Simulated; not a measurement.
**P2O5 with a defect (As on an O site): a single-point run**

The task is a single point on P2O5 with a defect (As on an O site) that gives the gradients at the nuclei.

Computed with an electronic-structure code (DFT, PBE, plane-wave PAW, default files, scalar-relativistic, unless a step's input says otherwise).

## 1. Starting point

Symmetry: Cm, No. 8, monoclinic system. Conventional cell: a = 14.360 Å, b = 9.880 Å, c = 11.694 Å, α = 90.00°, β = 127.88°, γ = 90.00°. P (site symmetry m) has 1 As at 1.49 Å and 3 O at 1.56 Å as nearest neighbours. P (site symmetry m) has 4 O at 1.49 to 1.56 Å as nearest neighbours. Around P (site symmetry 1) lie 4 O at 1.49 to 1.56 Å. P (site symmetry m) has 4 O at 1.48 to 1.57 Å as nearest neighbours. Only part of the 38 independent sites is listed.

The input asks for a charge of -1 e on the cell.

As a file:

```
P As O
1.0
     0.00000    4.94000    7.18000
     9.23000    0.00000    7.18000
     9.23000    4.94000    0.00000
P As O
16 1 39
Cartesian
  6.8404 6.1750 8.6749
  16.0704 6.1750 8.6749
  2.3896 3.7050 5.6851
  11.6196 3.7050 5.6851
  2.2254 1.2350 2.0951
  11.4554 6.1750 9.2751
  7.0046 3.7050 5.0849
  16.2346 8.6450 12.2649
  8.3172 1.2350 6.0549
  8.3172 6.1750 6.0549
  10.1428 3.7050 8.3051
  10.1428 8.6450 8.3051
  12.9322 6.1750 4.7151
  12.9322 6.1750 11.8951
  5.5278 3.7050 2.4649
  5.5278 3.7050 9.6449
  7.9636 6.1750 9.6593
  17.1936 6.1750 9.6593
  1.2664 3.7050 4.7007
  10.4964 3.7050 4.7007
  3.3486 1.2350 1.1107
  12.5786 6.1750 8.2907
  5.8814 3.7050 6.0693
  15.1114 8.6450 13.2493
  7.2077 1.2350 7.1549
  7.2077 6.1750 7.1549
  11.2523 3.7050 7.2051
  11.2523 8.6450 7.2051
  2.5927 1.2350 3.6151
  11.8227 6.1750 10.7951
  6.6373 3.7050 3.5649
  15.8673 8.6450 10.7449
  15.1169 4.9360 8.7359
  5.8869 4.9360 8.7359
  3.3431 2.4660 5.6241
  12.5731 7.4060 12.8041
  10.5019 2.4740 9.2141
  10.5019 7.4140 9.2141
  7.9581 4.9440 12.3259
  7.9581 4.9440 5.1459
  12.5731 4.9440 5.6241
  3.3431 4.9440 5.6241
  5.8869 2.4740 1.5559
  15.1169 7.4140 8.7359
  7.9581 2.4660 5.1459
  7.9581 7.4060 5.1459
  10.5019 4.9360 9.2141
  10.5019 4.9360 2.0341
  9.7192 6.1750 6.5410
  9.7192 1.2350 6.5410
  8.7408 8.6450 7.8190
  8.7408 3.7050 7.8190
  5.1042 1.2350 4.2290
  14.3342 6.1750 11.4090
  4.1258 3.7050 2.9510
  13.3558 8.6450 10.1310
```

## 2. Running it

Contents of input.yaml:

```yaml
crystal:
  lattice:
    - [0.0, 4.94, 7.18]
    - [9.23, 0.0, 7.18]
    - [9.23, 4.94, 0.0]
  atoms:
    - { symbol: P, position: [0.85855, 0.34965, 0.39145] }
    - { symbol: P, position: [0.35855, 0.84965, 0.89145] }
    - { symbol: P, position: [0.64145, 0.15035, 0.10855] }
    - { symbol: P, position: [0.14145, 0.65035, 0.60855] }
    - { symbol: P, position: [0.15035, 0.14145, 0.09965] }
    - { symbol: P, position: [0.65035, 0.64145, 0.59965] }
    - { symbol: P, position: [0.34965, 0.35855, 0.40035] }
    - { symbol: P, position: [0.84965, 0.85855, 0.90035] }
    - { symbol: P, position: [0.0961, 0.7472, 0.1539] }
    - { symbol: P, position: [0.5961, 0.2472, 0.6539] }
    - { symbol: P, position: [0.4039, 0.7528, 0.3461] }
    - { symbol: P, position: [0.9039, 0.2528, 0.8461] }
    - { symbol: P, position: [0.2528, 0.4039, 0.9972] }
    - { symbol: P, position: [0.7528, 0.9039, 0.4972] }
    - { symbol: P, position: [0.2472, 0.0961, 0.5028] }
    - { symbol: P, position: [0.7472, 0.5961, 0.0028] }
    - { symbol: As, position: [0.86625, 0.47905, 0.38375] }
    - { symbol: O, position: [0.36625, 0.97905, 0.88375] }
    - { symbol: O, position: [0.63375, 0.02095, 0.11625] }
    - { symbol: O, position: [0.13375, 0.52095, 0.61625] }
    - { symbol: O, position: [0.02095, 0.13375, 0.22905] }
    - { symbol: O, position: [0.52095, 0.63375, 0.72905] }
    - { symbol: O, position: [0.47905, 0.36625, 0.27095] }
    - { symbol: O, position: [0.97905, 0.86625, 0.77095] }
    - { symbol: O, position: [0.2328, 0.7637, 0.0172] }
    - { symbol: O, position: [0.7328, 0.2637, 0.5172] }
    - { symbol: O, position: [0.2672, 0.7363, 0.4828] }
    - { symbol: O, position: [0.7672, 0.2363, 0.9828] }
    - { symbol: O, position: [0.2363, 0.2672, 0.0137] }
    - { symbol: O, position: [0.7363, 0.7672, 0.5137] }
    - { symbol: O, position: [0.2637, 0.2328, 0.4863] }
    - { symbol: O, position: [0.7637, 0.7328, 0.9863] }
    - { symbol: O, position: [0.28905, 0.92765, 0.71015] }
    - { symbol: O, position: [0.78905, 0.42765, 0.21015] }
    - { symbol: O, position: [0.46015, 0.32315, 0.03905] }
    - { symbol: O, position: [0.96015, 0.82315, 0.53905] }
    - { symbol: O, position: [0.32315, 0.96015, 0.17765] }
    - { symbol: O, position: [0.82315, 0.46015, 0.67765] }
    - { symbol: O, position: [0.92765, 0.78905, 0.07315] }
    - { symbol: O, position: [0.42765, 0.28905, 0.57315] }
    - { symbol: O, position: [0.21095, 0.57235, 0.78985] }
    - { symbol: O, position: [0.71095, 0.07235, 0.28985] }
    - { symbol: O, position: [0.03985, 0.17685, 0.46095] }
    - { symbol: O, position: [0.53985, 0.67685, 0.96095] }
    - { symbol: O, position: [0.17685, 0.53985, 0.32235] }
    - { symbol: O, position: [0.67685, 0.03985, 0.82235] }
    - { symbol: O, position: [0.57235, 0.71095, 0.42685] }
    - { symbol: O, position: [0.07235, 0.21095, 0.92685] }
    - { symbol: O, position: [0.554, 0.357, 0.696] }
    - { symbol: O, position: [0.054, 0.857, 0.196] }
    - { symbol: O, position: [0.946, 0.143, 0.804] }
    - { symbol: O, position: [0.446, 0.643, 0.304] }
    - { symbol: O, position: [0.143, 0.446, 0.107] }
    - { symbol: O, position: [0.643, 0.946, 0.607] }
    - { symbol: O, position: [0.357, 0.054, 0.393] }
    - { symbol: O, position: [0.857, 0.554, 0.893] }
total_charge: -1
kpoints:
  mp_grid: { grid: [3, 3, 3] }
scf:
  occupations: { method: gaussian, width: 5.0 }
  max_iter: 80
hamiltonian:
  xc: pbe
  pseudopotentials: { kind: paw }
output:
  forces: true
  stress: true
  populations: true
  efg:
    quadrupole_moments_barn: { As: 0.311, O: -0.02558 }
    contact_densities: true
```

Launch:

```bash
$ dft run input.yaml --threads 4 --pin off --max-ram 8192MiB --backend cpu --events-out ev --progress --plain --runs-dir out
```

**Question.** How will this run end, and is anything wrong with its input?

The run converged and reported no error. It gives a pressure of 36 GPa and a largest force of 54.2 eV/Å, which is large; a structure far from rest gives such values too, whatever the setting.

In the input, scf.occupations.method is gaussian; scf.occupations.width is 5.0. Occupations are smeared over electronvolts, wider than many features of the bands.

Run again and compare: set scf.occupations.method to fermi_dirac and scf.occupations.width to 0.01.

Timing: of two timed runs behind this (inputs of 56 atoms), the shorter needed 90 s of wall time and the longer 3.1 min, on 4 threads of Arm Neoverse V2. The hosts were shared, and the program was a development build.
